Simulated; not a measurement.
Runs of the program on MnO. It takes space group Fm-3m (No. 225, cubic). Conventional cell: a = 4.448 Å, b = 4.448 Å, c = 4.448 Å, α = 90.00°, β = 90.00°, γ = 90.00°. Around Mn (site symmetry m-3m) lie 6 O at 2.22 Å. O (site symmetry m-3m) has 6 Mn at 2.22 Å as nearest neighbours. The cell is a database's computed one.

```tsv
task	level	spin	k mesh	cutoff (eV)	points for each segment of the path	mesh quality	gap on the mesh (eV)	pressure (GPa)	moment (μB)
single point	PBEsol	collinear, random start	10 × 10 × 10	420	-	not flagged	none	-7.2	4.77
band structure	RPBE	collinear, ferromagnetic start	6 × 6 × 6	420	14	coarse	none	4.6	4.77
single point	PBEsol	collinear, ferromagnetic start	10 × 10 × 10	420	-	not flagged	none	-7.2	4.77
band structure	PBEsol	collinear, ferromagnetic start	6 × 6 × 6	420	14	coarse	none	-8.3	4.71
band structure	revPBE	collinear, ferromagnetic start	6 × 6 × 6	420	14	coarse	none	3.0	4.75
band structure	PBE	collinear, ferromagnetic start	6 × 6 × 6	420	14	coarse	none	-1.4	4.72
band structure	HSE06	collinear, ferromagnetic start	6 × 6 × 6	420	4	not flagged	1.24	(b)	5.00
single point	PBEsol	off	10 × 10 × 10	420	-	not flagged	none	-41.3	-
band structure	LDA	collinear, ferromagnetic start	6 × 6 × 6	420	14	coarse	none	-15.0	(c)
single point	r2SCAN0	collinear, ferromagnetic start	6 × 6 × 6	500	-	not flagged	2.49	-1.5	5.00
band structure	r2SCAN	collinear, ferromagnetic start	6 × 6 × 6	500	14	coarse	none	0.2	(a)
```

Alike in all rows: potentials or basis built-in PAW; cell as given; smearing fermi-dirac 0.05 eV.

Question: Estimate the missing entries.

Answer: (a) 4.99; (b) 0.8; (c) 4.69.

Caveats: some runs use coarse meshes; a cell with one magnetic atom can't hold antiferromagnetic order, which such compounds often take (some runs); the PAW data sets come from PBE, with cores solved anew for the run's functional, which leaves a small shift of forces and pressure (some runs); semilocal functionals often make such compounds metallic where correlation or magnetic order opens a gap, which also shifts bond lengths (some runs); the magnetic or orbital state may not be the lowest (some runs); the thresholds are loose for stress (some runs); the pressure on the cell as given is tens of GPa (some runs); an odd number of electrons without spin polarisation forces a metal (some runs).

A k mesh can miss the band edges.

A gap of «none» marks a metal or a gap under the smearing width.

Timing: 11 timed runs behind this (inputs of 2 atoms) needed 0.66 s to 3.6 min of wall time each (median 2.2 s), on 2 threads of Arm Neoverse V2. Of these: PBEsol single point (3 runs), 0.66 to 2.2 s each; RPBE band structure, 1.9 s; PBEsol band structure, 2 s; revPBE band structure, 2.4 s; r2SCAN band structure, 3.6 s; HSE06 band structure, 3.6 min. Launch command: `dft run input.yaml --threads 2 --pin off --max-ram 5632MiB --backend cpu --events-out ev --progress --plain --runs-dir out`. This isn't a like-for-like benchmark. The hosts were shared, and the program was a development build.
